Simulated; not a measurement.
# Fe3Ge: magnetic states

One table from this session's results is given with a row withheld; the runs are named, their logs left out.

Computed with an electronic-structure code (DFT PBE, scalar-relativistic, plane waves, PAW, unless a step's input says otherwise).

## The structure to begin with

Symmetry: Pm-3m, No. 221, cubic system. The conventional cell has a = 3.661 Å, b = 3.661 Å, c = 3.661 Å, α = 90.00°, β = 90.00°, γ = 90.00°. Fe (site symmetry 4/mmm) has 8 Fe at 2.59 Å and 4 Ge at 2.59 Å as nearest neighbours. Ge (site symmetry m-3m) has 12 Fe at 2.59 Å as nearest neighbours.

As a file:

```cif
data_structure
_symmetry_space_group_name_H-M 'P 1'
_symmetry_Int_Tables_number 1
_cell_length_a 3.6605
_cell_length_b 3.6605
_cell_length_c 3.6605
_cell_angle_alpha 90.000
_cell_angle_beta 90.000
_cell_angle_gamma 90.000
_cell_volume 49.05
loop_
_atom_site_label
_atom_site_type_symbol
_atom_site_fract_x
_atom_site_fract_y
_atom_site_fract_z
_atom_site_occupancy
Fe1 Fe 0.00000 0.50000 0.50000 1
Fe2 Fe 0.50000 0.50000 0.00000 1
Fe3 Fe 0.50000 0.00000 0.50000 1
Ge1 Ge 0.00000 0.00000 0.00000 1
```

The structure comes from the Materials Project (structure only); it is used as listed.

Set-up of the first run:

Input file input.yaml:

```yaml
crystal:
  lattice:
    - [3.66050052, 0.0, 0.0]
    - [0.0, 3.66050052, 0.0]
    - [0.0, 0.0, 3.66050052]
  atoms:
    - { symbol: Fe, position: [0.0, 0.5, 0.5], spin: 4.0 }
    - { symbol: Fe, position: [0.5, 0.5, 0.0], spin: 4.0 }
    - { symbol: Fe, position: [0.5, 0.0, 0.5], spin: 4.0 }
    - { symbol: Ge, position: [0.0, 0.0, 0.0] }
basis:
  ecutwfc: 420
kpoints:
  mp_grid: { grid: [6, 6, 6] }
hamiltonian:
  xc: pbe
scf:
  occupations: { method: gaussian, width: 0.1 }
output:
  forces: true
  stress: true
  eigenvalues: true
  populations: true
magnetization:
  spin_polarized: true
```

The run is started by

```console
$ dft run input.yaml --threads 1 --pin off --max-ram 2560MiB --backend cpu --events-out ev --progress --plain --runs-dir out
```

Steps of the session up to this table: Quick check of gap, pressure and forces; The base run; Start: no spin polarisation; Magnetic start: ferromagnetic; Magnetic start: large parallel starting moments; Magnetic start: ferrimagnetic in the cell, signs ++-; Start: antiferromagnetic, doubled cell, propagation vector (0, 0, 1/2); Magnetic start: antiferromagnetic, doubled cell, propagation vector (0, 1/2, 1/2); Magnetic start: antiferromagnetic, doubled cell, propagation vector (1/2, 1/2, 1/2); Start: small parallel starting moments.

One table of the session follows, with a row left open; its other results are not shown here.

It belongs to the step «The magnetic starts in order of energy». 

```
                                                              start  energy above the lowest (meV/atom)  pressure (GPa)
                                                      ferromagnetic                                0.00            -3.1
                                    large parallel starting moments                                0.00            -3.1
                                    small parallel starting moments                                0.00            -3.1
    antiferromagnetic, doubled cell, propagation vector (0, 0, 1/2)                                85.8            -2.6
antiferromagnetic, doubled cell, propagation vector (1/2, 1/2, 1/2)                                 109            -3.8
  antiferromagnetic, doubled cell, propagation vector (0, 1/2, 1/2)                                 110            -3.9
                               ferrimagnetic in the cell, signs ++-                                   ?               ?
                                                            no spin                                 358           -16.8
```

Estimate the missing values for ferrimagnetic in the cell, signs ++-.

**Answer.** energy above the lowest (meV/atom): 152; pressure (GPa): -3.0. In the column «energy above the lowest (meV/atom)» it lies between antiferromagnetic, doubled cell, propagation vector (0, 1/2, 1/2) (110) and no spin (358).

Timing: 10 of the runs behind this (PBE single point; inputs of 4 to 8 atoms) needed 8.6 s to 6.5 min of wall time each (median 49 s), on one thread of Arm Neoverse V1. The hosts were shared, and the program was a development build.
